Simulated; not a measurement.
**AlGaN₂: what symmetry allows forces and stress to be**

```yaml
crystal:
  lattice:
    - [3.18114, 0.00000, 0.00000]
    - [0.00000, 3.18114, 0.00000]
    - [0.00000, 0.00000, 4.41419]
  atoms:
    - { symbol: Al, position: [0.50000, 0.50000, 0.50000] }
    - { symbol: Ga, position: [0.00000, 0.00000, 0.00000] }
    - { symbol: N, position: [0.50000, 0.00000, 0.81818] }
    - { symbol: N, position: [0.00000, 0.50000, 0.18182] }
```

Method: DFT PBEsol, scalar-relativistic, plane waves, PAW.

Settings: cutoff 420 eV, Γ-centred mesh 10×10×6 on the computed 4-atom cell, Gaussian smearing of 0.02 eV; no spin polarisation.

This distorted cell has space group P-4m2, with 8 operations.

Question: Without a calculation: in which directions can each atom feel a force?

Answer: A force must be left unchanged by every operation that keeps its atom in place, so it lies in the space that those operations leave fixed. Atoms that the group maps onto each other feel forces of one size.
| atom | site symmetry | operations at the site | equivalent to atom | allowed force (Cartesian) |
| --- | --- | --- | --- | --- |
| Al1 | -4m2 | 8 | 1 | none |
| Ga2 | -4m2 | 8 | 2 | none |
| N3 | 2mm. | 4 | 3 | along (0.00, 0.00, 1.00) |
| N4 | 2mm. | 4 | 3 | along (0.00, 0.00, 1.00) |

That leaves 1 independent force component of 12. A relaxation in this cell that keeps the symmetry moves the atoms in these directions alone.

Question: And the stress tensor?

Answer: It must be invariant under the point group, which leaves 2 independent components: yz, xz, xy vanish; xx = yy.

Question: Do the computed values obey this?

Answer: Yes. Forces (eV/Å):
```
Al1  0.000  0.000  0.000
Ga2  0.000  0.000  0.000
N3   0.000  0.000 -7.576
N4   0.000  0.000  7.576
```

Stress (GPa, compression positive, xx yy zz yz xz xy): 21.64 21.64 -3.15 0.00 0.00 0.00. The program imposes the same operations on density, forces and stress, so this confirms the analysis and is no independent test of the calculation.

Timing: the PBEsol single point behind this (4 atoms in its input) took 18 s of wall time on one thread (processor not recorded). Command: `dft run input.yaml --threads 1 --pin off --max-ram 1331MiB --backend cpu --events-out ev --progress --plain --runs-dir out`. The program was a development build.
